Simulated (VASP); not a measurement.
# PtS (P4_2/mmc) in VASP: settings compared, part 2 of 2

VASP 6.6.1. Earlier steps stand in the parts before.

## 3. Core levels, PW91+D4 (volume scaled by 1.08)

Contents of INCAR:

```
SYSTEM = PtS
ALGO = Normal ; EDIFF = 1E-7
ENCUT = 520 ; GGA = 91
ICORELEVEL = 1 ; ISIF = 2
ISMEAR = 0 ; IVDW = 13
LASPH = .TRUE. ; LCHARG = .FALSE.
LREAL = .FALSE. ; LWAVE = .FALSE.
NELM = 100 ; PREC = Accurate
SIGMA = 0.01 ; VDW_A1 = 0.39581542
VDW_A2 = 4.93405761 ; VDW_S6 = 1.0
VDW_S8 = 0.77283111
```

Contents of KPOINTS:

```
k-points
0
G
  8 8 5
  0 0 0
```

Contents of POSCAR:

```
PtS
1.0
    3.5852673029      0.0000000000      0.0000000000
    0.0000000000      3.5852673029      0.0000000000
    0.0000000000      0.0000000000      6.2752292608
Pt S
2 2
Direct
    0.0000000000      0.5000000000      0.0000000000
    0.5000000000      0.0000000000      0.5000000000
    0.0000000000      0.0000000000      0.2500000000
    0.0000000000      0.0000000000      0.7500000000
```

Potentials or basis: VASP PAW PBE potentials, release 64 (Pt, S).

The run is started by

```sh
$ cat potpaw_PBE.64/Pt/POTCAR potpaw_PBE.64/S/POTCAR > POTCAR
$ mpirun -np 1 vasp_std > vasp.out
```

OUTCAR:

```text
SYSTEM = PtS
   EDIFF = 1E-7
   ENCUT = 520
   GGA = 91
   ISIF = 2
   ISMEAR = 0
   IVDW = 13
   LASPH = .TRUE.
   LREAL = .FALSE.
   NELM = 100
   PREC = Accurate

 ion  position               nearest neighbor table
   1  0.000  0.500  0.000-   3 2.38   4 2.38   3 2.38   4 2.38
   2  0.500  0.000  0.500-   3 2.38   4 2.38   3 2.38   4 2.38
   3  0.000  0.000  0.250-   1 2.38   2 2.38   1 2.38   2 2.38
   4  0.000  0.000  0.750-   1 2.38   2 2.38   1 2.38   2 2.38

  LATTYP: Found a simple tetragonal cell.
[... 497 lines left out ...]

  FORCE on cell =-STRESS in cart. coord.  units (eV):
  Direction    XX          YY          ZZ          XY          YZ          ZX
  --------------------------------------------------------------------------------------
  -------------------------------------------------------------------------------------
  Total      -4.24782    -4.24782    -5.95378     0.00000     0.00000     0.00000
  in kB     -84.37308   -84.37308  -118.25805     0.00000     0.00000     0.00000
  external pressure =      -95.67 kB  Pullay stress =        0.00 kB

 VOLUME and BASIS-vectors are now :
 -----------------------------------------------------------------------------
  energy-cutoff  :      520.00
  volume of cell :       80.66
      direct lattice vectors                 reciprocal lattice vectors
     3.585267303  0.000000000  0.000000000     0.278919231  0.000000000  0.000000000
     0.000000000  3.585267303  0.000000000     0.000000000  0.278919231  0.000000000
     0.000000000  0.000000000  6.275229261     0.000000000  0.000000000  0.159356728

 POSITION                                       TOTAL-FORCE (eV/Angst)
 -----------------------------------------------------------------------------------
      0.00000      1.79263      0.00000         0.000000      0.000000      0.000000
      1.79263      0.00000      3.13761         0.000000      0.000000      0.000000
      0.00000      0.00000      1.56881        -0.000000      0.000000     -0.000000
      0.00000      0.00000      4.70642         0.000000     -0.000000      0.000000
 -----------------------------------------------------------------------------------
    total drift:                                0.000000      0.000000      0.000000

  FREE ENERGIE OF THE ION-ELECTRON SYSTEM (eV)
  ---------------------------------------------------
  free  energy   TOTEN  =       -23.5926349823 eV

  energy  without entropy=      -23.5926349822  energy(sigma->0) =      -23.59263498
```

stdout:

```text
POSCAR found type information on POSCAR PtS
 POSCAR found :  2 types and       4 ions
 scaLAPACK will be used
 -----------------------------------------------------------------------------
|                                                                             |
|                                                                             |
|     You enforced a specific xc type in the INCAR file but a different       |
|     I HOPE YOU KNOW WHAT YOU ARE DOING!                                     |
|                                                                             |
 -----------------------------------------------------------------------------

 LDA part: xc-table for (Slater(with rela. corr.)+CA(PZ))
 , standard interpolation
 POSCAR, INCAR and KPOINTS ok, starting setup
 FFT: planning ... GRIDC
 FFT: planning ... GRID_SOFT
 FFT: planning ... GRID
 WAVECAR not read
 entering main loop
```

Wall time 34 s (1 thread of Intel Xeon 6975P-C (Granite Rapids), shared host); peak memory 0.22 GiB.

What came out:

```
Free energy                : -23.5926 eV
Pressure                   : -9.6 GPa
Band gap on the k mesh     : 0.07 eV, direct
Dispersion energy per atom : -0.375 eV
```

Levels at points of the mesh, in eV from the valence-band top:
| k point | band 14 | band 15 | band 16 | band 17 | band 18 | band 19 |
| --- | --- | --- | --- | --- | --- | --- |
| (0.00, 0.00, 0.00) | -1.70 | -1.62 | -1.46 | 3.00 | 3.00 | 3.02 |
| (0.50, 0.00, 0.00) | -0.87 | -0.38 | -0.37 | 1.59 | 2.34 | 2.41 |
| (0.50, 0.50, 0.00) | -1.67 | 0.00 | 0.00 | 0.07 | 1.71 | 3.73 |

Core levels (eV, on the scale of the bands):
```
atom                                                                                                                                    levels
1 Pt  1s -78392.5, 2s -13762.1, 2p -11922.4, 3s -3225.9, 3p -2690.4, 3d -2110.8, 4s -686.2, 4p -510.7, 4d -297.7, 4f -61.1, 5s -92.6, 5p -46.7
2 Pt  1s -78392.5, 2s -13762.1, 2p -11922.4, 3s -3225.9, 3p -2690.4, 3d -2110.8, 4s -686.2, 4p -510.7, 4d -297.7, 4f -61.1, 5s -92.6, 5p -46.7
 3 S                                                                                                          1s -2395.1, 2s -200.9, 2p -145.7
 4 S                                                                                                          1s -2395.1, 2s -200.9, 2p -145.7
```

Caveat: the PAW data sets were made with another functional, which shifts forces and pressure a little; spin-orbit coupling is left out, which moves the levels of the heavy elements; an odd mesh through Γ misses points on the zone boundary, where band edges often lie.

## 4. Band structure, r2SCAN (atoms moved at random, drawn with an rms of 0.15 Å)

Contents of INCAR:

```
PREC     = Accurate       # precision mode
ENCUT    = 520            # plane-wave cutoff, eV
EDIFF    = 1E-6           # SCF threshold, eV
ISMEAR   = -1             # smearing method
SIGMA    = 0.05           # smearing width, eV
LREAL    = F              # projectors in reciprocal space
LASPH    = T              # aspherical terms in the spheres
NELM     = 60             # most SCF steps
ALGO     = Normal         # electronic algorithm
ISIF     = 2              # what is computed and relaxed
LWAVE    = F              # write WAVECAR
LCHARG   = F              # write CHGCAR
LMAXMIX  = 4              # l up to which the mixer works
METAGGA  = R2SCAN         # meta-GGA
LMIXTAU  = T            
ADDGRID  = T
```

Contents of KPOINTS:

```
Automatic mesh
0
Monkhorst-Pack
  8 8 5
```

Contents of POSCAR:

```
PtS
1.0
    3.4944617300      0.0000000000      0.0000000000
    0.0000000000      3.4944617300      0.0000000000
    0.0000000000      0.0000000000      6.1162938900
Pt S
2 2
Direct
    0.0439030000      0.5003570000      0.0206800000
    0.5061050000     -0.0045170000      0.5034780000
   -0.0038110000     -0.0384080000      0.2443730000
    0.0153910000      0.0552720000      0.7437380000
```

Contents of KPOINTS_OPT:

```
path GXMGZRAZ,XR,MA
15
line-mode
reciprocal
 0.0000000000  0.0000000000  0.0000000000  G
 0.0000000000  0.5000000000  0.0000000000  X

 0.0000000000  0.5000000000  0.0000000000  X
 0.5000000000  0.5000000000  0.0000000000  M

 0.5000000000  0.5000000000  0.0000000000  M
 0.0000000000  0.0000000000  0.0000000000  G

 0.0000000000  0.0000000000  0.0000000000  G
 0.0000000000  0.0000000000  0.5000000000  Z

 0.0000000000  0.0000000000  0.5000000000  Z
 0.0000000000  0.5000000000  0.5000000000  R

 0.0000000000  0.5000000000  0.5000000000  R
 0.5000000000  0.5000000000  0.5000000000  A

 0.5000000000  0.5000000000  0.5000000000  A
 0.0000000000  0.0000000000  0.5000000000  Z

 0.0000000000  0.5000000000  0.0000000000  X
 0.0000000000  0.5000000000  0.5000000000  R

 0.5000000000  0.5000000000  0.0000000000  M
 0.5000000000  0.5000000000  0.5000000000  A
```

The run is started by

```sh
$ cat potpaw_PBE.64/Pt/POTCAR potpaw_PBE.64/S/POTCAR > POTCAR
$ mpirun -np 1 vasp_std > vasp.out
```

Wall time 11 min (1 thread of Intel Xeon 6975P-C (Granite Rapids), shared host); peak memory 0.49 GiB.

It converged, with:

```
Free energy             : -120.5433 eV
Pressure                : 2.8 GPa
Largest force           : 3.466 eV/Å
Band gap along the path : 0.53 eV, direct
```

Forces on the atoms (eV/Å):
```
Pt  -0.767 -0.795 -2.783
Pt  -0.289  0.328 -0.681
S    0.812  2.137  2.605
S    0.243 -1.670  0.859
```

Stress tensor (GPa, compression positive):
```
-0.09 -0.64 -3.08
-0.64  4.28 10.99
-3.08 10.99  4.18
```

Levels at the corners of the path, in eV from the valence-band top:
```csv
point,band 14,band 15,band 16,band 17,band 18,band 19
Γ,-1.81,-1.75,-1.14,3.25,3.58,4.29
X,-0.84,-0.46,-0.26,1.35,2.64,3.24
X,-0.84,-0.46,-0.26,1.35,2.64,3.24
M,-1.89,-0.14,0.00,0.53,1.72,3.90
M,-1.89,-0.14,0.00,0.53,1.72,3.90
Γ,-1.81,-1.75,-1.14,3.25,3.58,4.29
Γ,-1.81,-1.75,-1.14,3.25,3.58,4.29
Z,-1.94,-0.33,-0.13,1.65,1.70,6.16
Z,-1.94,-0.33,-0.13,1.65,1.70,6.16
R,-1.83,-1.71,-0.51,1.99,3.63,4.28
R,-1.83,-1.71,-0.51,1.99,3.63,4.28
A,-0.96,-0.37,-0.20,1.45,2.18,3.44
A,-0.96,-0.37,-0.20,1.45,2.18,3.44
Z,-1.94,-0.33,-0.13,1.65,1.70,6.16
X,-0.84,-0.46,-0.26,1.35,2.64,3.24
R,-1.83,-1.71,-0.51,1.99,3.63,4.28
M,-1.89,-0.14,0.00,0.53,1.72,3.90
A,-0.96,-0.37,-0.20,1.45,2.18,3.44
```

Caveat: the PAW data sets were made with another functional, which shifts forces and pressure a little; spin-orbit coupling is left out, which moves the levels of the heavy elements.

## 5. The reference run

An earlier run on the cell as given: functional PBE; potentials or basis VASP PAW PBE potentials, release 64 (Pt, S); cutoff 520 eV; k mesh 8 × 8 × 5; occupations fermi-dirac, width 0.05 eV; no spin polarisation.

* Pressure: 2.3 GPa
* Band gap on the k mesh: 0.40 eV, direct

## 6. The runs side by side

```csv
task,level,cell,smearing,monkhorst-Pack mesh,other keys,gap on the mesh (eV),pressure (GPa)
core levels,PW91+D4,volume scaled by 1.08,gaussian 0.01 eV,-,-,0.07,-9.6
band structure,r2SCAN,"atoms moved at random, drawn with an rms of 0.15 Å",fermi-dirac 0.05 eV,yes,ADDGRID = yes; shifted = yes,-,2.8
single point,PBE,as given,fermi-dirac 0.05 eV,-,-,0.40,2.3
```

Alike in all rows: potentials or basis VASP PAW PBE potentials, release 64 (Pt, S); no spin polarisation; k mesh 8 × 8 × 5; cutoff (eV) 520.

Caveats: spin-orbit coupling is left out, which moves the levels of the heavy elements; the PAW data sets were made with another functional, which shifts forces and pressure a little (some runs); an odd mesh through Γ misses points on the zone boundary, where band edges often lie (some runs).

Absolute energies hang on the potentials; compare differences alone.
